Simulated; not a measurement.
## NaI: the effect of functional

NaI:

```
I Na
1.0
     0.00000    3.21468    3.21468
     3.21468    0.00000    3.21468
     3.21468    3.21468    0.00000
I Na
1 1
Direct
  0.50000 0.50000 0.50000
  0.00000 0.00000 0.00000
```

The cell isn't the ideal one: volume scaled by 0.98.

Alike in all runs:

| Property | Result |
| --- | --- |
| Program | unnamed code |
| Task | single point |
| Potentials or basis | all-electron LAPW, scalar-relativistic |
| Cutoff | 136 eV (chosen from the basis error) |
| Basis error allowed | 0.001 eV/atom |
| k mesh | 7 × 7 × 7 |
| Occupations | fermi-dirac, width 0.05 eV |
| Spin | no spin polarisation |

```csv
functional,gap on the mesh (eV),pressure (GPa)
LDA,3.39,-1.4
PBEsol,3.56,-0.2
r2SCAN,?,?
```

**Question.** What does the run with functional r2SCAN give?

**Answer.** gap on the mesh 4.49 eV; pressure 0.3 GPa.

Caveats: spin-orbit coupling is left out, which moves the levels of the heavy elements.

Wall time of the runs with 2 atoms in the input: LDA single point, 2.6 s; PBEsol single point, 3 s; r2SCAN single point, 4 s. They ran on one thread of Arm Neoverse V2. Each time covers all that its run computed. The hosts were shared, so the times are rough. The program was a development build.
